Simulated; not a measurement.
The system is Ge2Mo.

```
Mo Ge
1.0
    -1.66010    1.66010    4.09319
     1.66010   -1.66010    4.09319
     1.66010    1.66010   -4.09319
Mo Ge
1 2
Direct
  0.00000 0.00000 0.00000
  0.33833 0.33833 0.00000
  0.66167 0.66167 0.00000
```

The cell comes from a database or a generator and needn't be the stable form of this composition.

Base run:

| Item | Value |
| --- | --- |
| Program | unnamed code |
| Functional | PBEsol |
| Potentials or basis | built-in PAW |
| Cutoff | 420 eV (not typed: the program's choice for these potentials) |
| k mesh | 11 × 11 × 11 |
| Occupations | fermi-dirac, width 0.05 eV |
| Spin | no spin polarisation |
| Hubbard terms | Mo d U = 3 eV |

Its results: band gap on the k mesh none (metal or under the smearing width); pressure -2.9 GPa; largest force 0.124 eV/Å.

Q: The run is repeated on the same cell with these changes: hubbard terms from Mo d U = 3 eV to Mo d U = 6 eV. What comes out?

A: Band gap on the k mesh none (metal or under the smearing width); pressure -2.3 GPa; largest force 0.335 eV/Å.

Caveats: U without spin polarisation on a metal has little footing; the PAW data sets come from PBE, with cores solved anew for the run's functional, which leaves a small shift of forces and pressure; the U is typed as a test and isn't derived for this compound.

Timing: of two timed runs behind this (inputs of 3 atoms), the shorter needed 32 s of wall time and the longer 33 s, on 2 threads of Intel Xeon at 2.5 GHz (Skylake/Cascade Lake). Launch command: `dft run input.yaml --threads 2 --pin off --max-ram 5632MiB --backend cpu --events-out ev --progress --plain --runs-dir out`. The hosts were shared with other jobs. The program was a development build.
